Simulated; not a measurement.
# Mg

```xyz
1
Lattice="-1.7728 1.7728 1.7728 1.7728 -1.7728 1.7728 1.7728 1.7728 -1.7728" Properties=species:S:1:pos:R:3 pbc="T T T"
Mg    0.0000    0.0000    0.0000
```

The cell is the one relaxed in the Materials Project (mp-110), not relaxed further here; entries there can be hypothetical.

All numbers below come from an electronic-structure code, DFT, r2SCAN, all-electron LAPW, scalar-relativistic.

Sampling and basis: a Γ-centred 14×14×14 k mesh, Fermi–Dirac smearing of 0.08 eV, basis error target 1 meV/atom, no spin polarisation.

```
Pressure at this cell                             : 0.45 GPa
Band gap                                          : none: bands cross the Fermi level, a metal
Density of states at the Fermi level (0.2 eV bin) : 0.32 states/eV per cell
Volume per atom                                   : 22.29 Å³
```

Run time: the run behind this took 3.6 s (wall time) on one thread (processor not recorded). The program was a development build.
